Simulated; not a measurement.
## K3Li: what symmetry allows forces and stress to be

```yaml
crystal:
  lattice:
    - [-3.05069, 3.05069, 6.23714]
    - [3.05069, -3.05069, 6.23714]
    - [3.05069, 3.05069, -6.23714]
  atoms:
    - { symbol: K, position: [0.75000, 0.25000, 0.50000] }
    - { symbol: K, position: [0.25000, 0.77458, 0.52458] }
    - { symbol: K, position: [0.50000, 0.50000, 0.00000] }
    - { symbol: Li, position: [0.00000, 0.00000, 0.00000] }
```

These are results of DFT PBE, scalar-relativistic, plane waves, PAW, not measurements.

Settings: cutoff 420 eV, Γ-centred mesh 8×8×8 on the computed 4-atom cell, Gaussian smearing of 0.10 eV; no spin polarisation.

This distorted cell has space group Cm, with 2 operations.

Without a calculation: in which directions can each atom feel a force?

A force must be left unchanged by every operation that keeps its atom in place, so it lies in the space that those operations leave fixed. Atoms that the group maps onto each other feel forces of one size.
```csv
atom,site symmetry,operations at the site,equivalent to atom,allowed force (Cartesian)
K1,m,2,1,"in the plane normal to (0.00, 1.00, 0.00)"
K2,m,2,2,"in the plane normal to (0.00, 1.00, 0.00)"
K3,m,2,3,"in the plane normal to (0.00, 1.00, 0.00)"
Li4,m,2,4,"in the plane normal to (0.00, 1.00, 0.00)"
```

That leaves 8 independent force components of 12, tied by 2 conditions that the forces sum to zero, so 6 remain. A relaxation in this cell that keeps the symmetry moves the atoms in these directions alone.

And the stress tensor?

It must be invariant under the point group, which leaves 4 independent components: yz, xy vanish.

Do the computed values obey this?

Yes. Forces (eV/Å):
```
K1   0.066  0.000  0.000
K2  -0.103  0.000 -0.002
K3   0.023  0.000  0.004
Li4  0.014  0.000 -0.002
```

Stress (GPa, compression positive, xx yy zz yz xz xy): 0.06 0.07 -0.03 0.00 0.06 0.00. The program imposes the same operations on density, forces and stress, so this confirms the analysis and is no independent test of the calculation.

Timing: the PBE single point behind this (4 atoms in its input) took 58 s of wall time on one thread (processor not recorded). The program was a development build.
